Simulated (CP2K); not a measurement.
# CaC2 (I4/mmm) in CP2K: a series of runs, part 3 of 3

CP2K 2026.2.

## (4) Band structure, PBEsol

cac2_bands.inp

```
&GLOBAL
  PROJECT cac2_bands
  RUN_TYPE ENERGY_FORCE
  PRINT_LEVEL LOW
&END GLOBAL
&FORCE_EVAL
  METHOD QS
  STRESS_TENSOR ANALYTICAL
  &DFT
    BASIS_SET_FILE_NAME BASIS_MOLOPT_UCL
    BASIS_SET_FILE_NAME BASIS_MOLOPT
    POTENTIAL_FILE_NAME GTH_POTENTIALS
    &MGRID
      CUTOFF 550
      REL_CUTOFF 60
      NGRIDS 5
    &END MGRID
    &QS
      METHOD GPW
      EPS_DEFAULT 1.0E-9
    &END QS
    &KPOINTS
      SCHEME MONKHORST-PACK 10 10 10
      GAMMA_CENTERED T
      SYMMETRY T
      SYMMETRY_BACKEND SPGLIB
    &END KPOINTS
    &SCF
      SCF_GUESS ATOMIC
      EPS_SCF 1.0E-6
      MAX_SCF 100
      ADDED_MOS 12
      CHOLESKY OFF
      EPS_EIGVAL 1.0E-7
      &DIAGONALIZATION ON
        ALGORITHM STANDARD
      &END DIAGONALIZATION
      &MIXING ON
        METHOD BROYDEN_MIXING
        ALPHA 0.4
        BETA 1.5
        NBUFFER 8
      &END MIXING
      &SMEAR ON
        METHOD FERMI_DIRAC
        ELECTRONIC_TEMPERATURE [K] 580.226
      &END SMEAR
    &END SCF
    &XC
      &XC_FUNCTIONAL
        &GGA_X_PBE_SOL
        &END GGA_X_PBE_SOL
        &GGA_C_PBE_SOL
        &END GGA_C_PBE_SOL
      &END XC_FUNCTIONAL
    &END XC
    &PRINT
      &KPOINTS ON
      &END KPOINTS
      &MULLIKEN ON
      &END MULLIKEN
      &MO ON
        ENERGIES T
        OCCUPATION_NUMBERS T
        &EACH
          QS_SCF 0
        &END EACH
        ADD_LAST NUMERIC
      &END MO
      &LOWDIN ON
      &END LOWDIN
      &HIRSHFELD ON
        SHAPE_FUNCTION DENSITY
      &END HIRSHFELD
      &BAND_STRUCTURE
        FILE_NAME bands.bs
        ADDED_MOS 2
        &KPOINT_SET
          UNITS B_VECTOR
          NPOINTS 10
          SPECIAL_POINT GAMMA 0.00000000 0.00000000 0.00000000
          SPECIAL_POINT X 0.50000000 -0.50000000 0.00000000
          SPECIAL_POINT Y 0.50000000 -0.50000000 0.18245014
          SPECIAL_POINT S 0.34122507 -0.34122507 0.34122507
          SPECIAL_POINT GAMMA 0.00000000 0.00000000 0.00000000
          SPECIAL_POINT Z 0.50000000 0.50000000 -0.50000000
          SPECIAL_POINT S1 0.65877493 0.34122507 -0.34122507
          SPECIAL_POINT N 0.50000000 0.00000000 0.00000000
          SPECIAL_POINT P 0.75000000 -0.25000000 -0.25000000
          SPECIAL_POINT Y1 0.81754986 0.18245014 -0.50000000
          SPECIAL_POINT Z 0.50000000 0.50000000 -0.50000000
        &END KPOINT_SET
        &KPOINT_SET
          UNITS B_VECTOR
          NPOINTS 10
          SPECIAL_POINT X 0.50000000 -0.50000000 0.00000000
          SPECIAL_POINT P 0.75000000 -0.25000000 -0.25000000
        &END KPOINT_SET
      &END BAND_STRUCTURE
    &END PRINT
  &END DFT
  &SUBSYS
    &CELL
      ABC 4.2114770037 4.2114770037 4.2114770038
      ALPHA_BETA_GAMMA 125.3171103507 125.3171103500 81.0134475243
      PERIODIC XYZ
    &END CELL
    &COORD
      Ca  0.0000000000 0.0000000000 0.0000000000
      C   1.9579893658 1.6726783223 0.0000000000
      C   2.9113314926 2.4871029238 0.0000000000
    &END COORD
    &KIND Ca
      BASIS_SET TZVP-MOLOPT-SR-GTH-q10
      POTENTIAL GTH-PBE-q10
    &END KIND
    &KIND C
      BASIS_SET TZVP-MOLOPT-GTH-q4
      POTENTIAL GTH-PBE-q4
    &END KIND
    &PRINT
      &ATOMIC_COORDINATES ON
      &END ATOMIC_COORDINATES
      &CELL ON
      &END CELL
    &END PRINT
  &END SUBSYS
  &PRINT
    &FORCES ON
    &END FORCES
    &STRESS_TENSOR ON
    &END STRESS_TENSOR
  &END PRINT
&END FORCE_EVAL
```

Potentials or basis: GTH_POTENTIALS Ca GTH-PBE-q10, C GTH-PBE-q4; TZVP-MOLOPT-SR-GTH, TZVP-MOLOPT-GTH basis.

Run with:

```sh
OMP_NUM_THREADS=1 cp2k.psmp -i cac2_bands.inp -o cac2_bands.out
```

cac2_bands.out:

```text

 CP2K| version string:                                       CP2K version 2026.2
 CP2K| Input file name                                            cac2_bands.inp

 GLOBAL| Force Environment number                                              1
 GLOBAL| Basis set file name                                    BASIS_MOLOPT_UCL
 GLOBAL| Potential file name                                      GTH_POTENTIALS
 GLOBAL| MM Potential file name                                     MM_POTENTIAL
 GLOBAL| Coordinate file name                                      __STD_INPUT__
 GLOBAL| Method name                                                        CP2K
 GLOBAL| Project name                                                 cac2_bands
 GLOBAL| Run type                                                   ENERGY_FORCE
 GLOBAL| FFT library                                                       FFTW3
[... 8 lines left out ...]
 GLOBAL| CPU model name                                                  UNKNOWN

 CELL| Volume [angstrom^3]:                                            47.922939
 CELL| Vector a [angstrom]:       4.211     0.000     0.000   |a| =     4.211477
 CELL| Vector b [angstrom]:       0.658     4.160     0.000   |b| =     4.211477
 CELL| Vector c [angstrom]:      -2.435    -2.080     2.736   |c| =     4.211477
 CELL| Angle (b,c), alpha [degree]:                                   125.317110
 CELL| Angle (a,c), beta  [degree]:                                   125.317110
 CELL| Angle (a,b), gamma [degree]:                                    81.013448
 CELL| Numerically orthorhombic:                                              NO
 CELL| Periodicity                                                           XYZ

 CELL_REF| Volume [angstrom^3]:                                        47.922939
 CELL_REF| Vector a [angstrom     4.211     0.000     0.000   |a| =     4.211477
 CELL_REF| Vector b [angstrom     0.658     4.160     0.000   |b| =     4.211477
 CELL_REF| Vector c [angstrom    -2.435    -2.080     2.736   |c| =     4.211477
 CELL_REF| Angle (b,c), alpha [degree]:                               125.317110
 CELL_REF| Angle (a,c), beta  [degree]:                               125.317110
 CELL_REF| Angle (a,b), gamma [degree]:                                81.013448
 CELL_REF| Numerically orthorhombic:                                          NO
 CELL_REF| Periodicity                                                       XYZ
[... 10 lines left out ...]

  Total number of            - Atomic kinds:                                   2
                             - Atoms:                                          3
                             - Shell sets:                                     3
                             - Shells:                                        22
                             - Primitive Cartesian functions:                 20
                             - Cartesian basis functions:                     55
                             - Spherical basis functions:                     52

  Maximum angular momentum of- Orbital basis functions:                        2
                             - Local part of the GTH pseudopotential:          2
                             - Non-local part of the GTH pseudopotential:      3

 MODULE QUICKSTEP: ATOMIC COORDINATES IN ANGSTROM

   Atom Kind Element         X             Y             Z       Z(eff)     Mass
      1    1 Ca   20      0.000000      0.000000      0.000000  10.0000  40.0780
      2    2 C     6      1.957989      1.672678      0.000000   4.0000  12.0107
      3    2 C     6      2.911331      2.487103      0.000000   4.0000  12.0107

 SCF PARAMETERS         Density guess:                                    ATOMIC
[... 9 lines left out ...]
                        --------------------------------------------------------
[... 103 lines left out ...]
  Total charge density on r-space grids:       -0.0000000049
  Total charge density g-space grids:          -0.0000000049

  Overlap energy of the core charge distribution:               0.00000501029106
  Self energy of the core charge distribution:                -99.00201374426841
  Core Hamiltonian energy:                                     24.93704470428487
  Hartree energy:                                              34.50014790240030
  Exchange-correlation energy:                                 -8.43294654257406
  Electronic entropic energy:                                  -0.00000000265677
  Fermi energy:                                                 0.16014041776795

  Total energy:                                               -47.99776267252300
  Total energy (extrapolated to T->0):                        -47.99776267119461

 MO| EIGENVALUES AND OCCUPATION NUMBERS FOR K POINT 1
 MO|
 MO|  Index      Eigenvalue [a.u.]        Eigenvalue [eV]             Occupation
 MO|      1              -1.324419             -36.039277               2.000000
 MO|      2              -0.607366             -16.527256               2.000000
 MO|      3              -0.607156             -16.521553               2.000000
 MO|      4              -0.602921             -16.406307               2.000000
 MO|      5              -0.324670              -8.834711               2.000000
 MO|      6              -0.018999              -0.516984               2.000000
[... 364 lines left out ...]
 MO|     20               0.695329              18.920864               0.000000
 MO|     21               0.920624              25.051455               0.000000
 MO| Sum:                                                              18.000000
 MO| E(Fermi):            0.160140 a.u.          4.357642 eV

 [... the levels of further k-points ...]

 !-----------------------------------------------------------------------------!
                     Mulliken Population Analysis

 #  Atom  Element  Kind  Atomic population                           Net charge
       1     Ca       1          9.072896                              0.927104
       2     C        2          4.463552                             -0.463552
       3     C        2          4.463552                             -0.463552
 # Total charge                             18.000000                 -0.000000

 !-----------------------------------------------------------------------------!

 !-----------------------------------------------------------------------------!
                           Hirshfeld Charges

  #Atom  Element  Kind  Ref Charge     Population                    Net charge
      1       Ca     1      10.000          9.661                         0.339
      2       C      2       4.000          4.170                        -0.170
      3       C      2       4.000          4.170                        -0.170

  Total Charge                                                           -0.000
 !-----------------------------------------------------------------------------!

 LOWDIN POPULATION ANALYSIS

 #  Atom  Element  Kind  Atomic population                           Net charge
       1     Ca       1          9.495565                              0.504435
       2     C        2          4.252218                             -0.252218
       3     C        2          4.252218                             -0.252218
 # Total charge                             18.000000                 -0.000000

 KPOINTS| Band Structure Calculation
 KPOINTS| Number of k-point sets                                               2
 KPOINTS| Number of added MOs/bands                                            2
 KPOINTS| Number of k-points in set    1                                     101
 KPOINTS| In units of b-vector [2pi/Bohr]
 KPOINTS| Special point     1       GAMMA     0.000000     0.000000     0.000000
 KPOINTS| Special point     2           X     0.500000    -0.500000     0.000000
 KPOINTS| Special point     3           Y     0.500000    -0.500000     0.182450
 KPOINTS| Special point     4           S     0.341225    -0.341225     0.341225
 KPOINTS| Special point     5       GAMMA     0.000000     0.000000     0.000000
 KPOINTS| Special point     6           Z     0.500000     0.500000    -0.500000
 KPOINTS| Special point     7          S1     0.658775     0.341225    -0.341225
 KPOINTS| Special point     8           N     0.500000     0.000000     0.000000
 KPOINTS| Special point     9           P     0.750000    -0.250000    -0.250000
 KPOINTS| Special point    10          Y1     0.817550     0.182450    -0.500000
 KPOINTS| Special point    11           Z     0.500000     0.500000    -0.500000
 KPOINTS| Number of k-points in set    2                                      11
 KPOINTS| In units of b-vector [2pi/Bohr]
 KPOINTS| Special point     1           X     0.500000    -0.500000     0.000000
 KPOINTS| Special point     2           P     0.750000    -0.250000    -0.250000

 ENERGY| Total FORCE_EVAL ( QS ) energy [hartree]            -47.997762282201073

 FORCES| Atomic forces [hartree/bohr]
 FORCES|   Atom     x               y               z               |f|
 FORCES|      1  3.61963386E-08  3.09249034E-08  8.87780672E-11   4.76081134E-08
 FORCES|      2 -1.27228004E-02 -1.08691867E-02  5.12717819E-10   1.67334656E-02
 FORCES|      3  1.27227674E-02  1.08691584E-02 -5.69638624E-10   1.67334221E-02
 FORCES| Sum     3.15744983E-09  2.65142833E-09  3.18572627E-11
 FORCES| Total atomic force                                       4.12317554E-09

 STRESS| Analytical stress tensor [bar]
 STRESS|                        x                   y                   z
 STRESS|      x        2.13945380599E+03   1.22411903172E+04  -1.44327824391E-02
 STRESS|      y        1.22411903172E+04  -1.73142504583E+03  -1.15284825054E-02
 STRESS|      z       -1.44327824391E-02  -1.15284825054E-02  -1.21872031036E+04
 STRESS| 1/3 Trace                                            -3.92639144780E+03
 STRESS| Determinant                                           1.87135776349E+12

 STRESS| Eigenvectors and eigenvalues of the analytical stress tensor [bar]
 STRESS|                        1                   2                   3
 STRESS| Eigenvalues  -1.21892364509E+04  -1.21872031034E+04   1.25972652108E+04
 STRESS|      x          -0.649550267169     -0.000194137064      0.760318625795
 STRESS|      y           0.760318591493      0.000228390199      0.649550296181
 STRESS|      z          -0.000299751110      0.999999955074     -0.000000744896
```

What came out:

```
Free energy             : -1306.0855 eV
Pressure                : -0.4 GPa
Largest force           : 0.860 eV/Å
Band gap on the k mesh  : 1.22 eV, indirect (least direct gap 2.28 eV)
Band gap along the path : 1.22 eV, indirect (least direct gap 2.28 eV)
Mulliken charges        : Ca +0.93; C -0.46 e
Hirshfeld charges       : Ca +0.34; C -0.17 e
```

Forces on the atoms (eV/Å):
```
Ca   0.000  0.000  0.000
C   -0.654 -0.559  0.000
C    0.654  0.559  0.000
```

Levels at the corners of the path, in eV from the valence-band top:
| point | band 6 | band 7 | band 8 | band 9 | band 10 | band 11 | band 12 | band 13 |
| --- | --- | --- | --- | --- | --- | --- | --- | --- |
| Γ | -2.74 | -2.20 | -0.96 | -0.96 | 3.19 | 3.19 | 4.63 | 5.18 |
| X | -3.02 | -2.75 | -1.58 | -1.07 | 1.22 | 5.84 | 6.53 | 7.33 |
| Y | -3.67 | -2.52 | -2.15 | -0.64 | 2.86 | 6.09 | 6.26 | 6.74 |
| S | -4.10 | -2.75 | -1.80 | -0.41 | 5.12 | 5.51 | 6.25 | 6.94 |
| Γ | -2.74 | -2.20 | -0.96 | -0.96 | 3.19 | 3.19 | 4.63 | 5.18 |
| Z | -4.53 | -1.60 | -1.60 | 0.00 | 3.54 | 5.84 | 6.35 | 6.75 |
| S1 | -4.10 | -2.75 | -1.80 | -0.41 | 5.12 | 5.51 | 6.25 | 6.94 |
| N | -4.28 | -2.36 | -1.82 | -0.85 | 4.93 | 5.99 | 6.24 | 6.40 |
| P | -3.47 | -2.34 | -2.34 | -0.40 | 3.32 | 3.32 | 6.81 | 7.31 |
| Y1 | -3.67 | -2.52 | -2.15 | -0.64 | 2.86 | 6.09 | 6.26 | 6.74 |
| Z | -4.53 | -1.60 | -1.60 | 0.00 | 3.54 | 5.84 | 6.35 | 6.75 |
| X | -3.02 | -2.75 | -1.58 | -1.07 | 1.22 | 5.84 | 6.53 | 7.33 |
| P | -3.47 | -2.34 | -2.34 | -0.40 | 3.32 | 3.32 | 6.81 | 7.31 |

Caveat: Mulliken charges move with the basis; the potentials were made for another functional, which shifts forces and pressure; the basis of atomic orbitals isn't converged, which shifts pressures, moduli and gaps. As with any semilocal functional, this PBEsol gap is likely too small.

## (5) Overview

| potentials or basis | gap on the mesh (eV) | pressure (GPa) | largest force (eV/Å) |
| --- | --- | --- | --- |
| POTENTIAL_UZH Ca GTH-PBE-q10, C GTH-PBE-q4; DZVP-MOLOPT-PBE-GTH basis | 1.16 | -0.4 | 1.05 |
| POTENTIAL_UZH Ca GTH-PBE-q10, C GTH-PBE-q4; ccGRB-D basis | 1.62 | 8.4 | 3.24 |
| GTH_POTENTIALS Ca GTH-PBE-q10, C GTH-PBE-q4; TZVP-MOLOPT-SR-GTH, TZVP-MOLOPT-GTH basis | 1.22 | -0.4 | 0.86 |

Alike in all rows: task band structure; level PBEsol; no spin polarisation; cell as given; k mesh 10 × 10 × 10; smearing fermi-dirac 0.05 eV.

Caveats: the potentials were made for another functional, which shifts forces and pressure; the basis of atomic orbitals isn't converged, which shifts pressures, moduli and gaps.

Absolute energies hang on the potentials; compare differences alone.
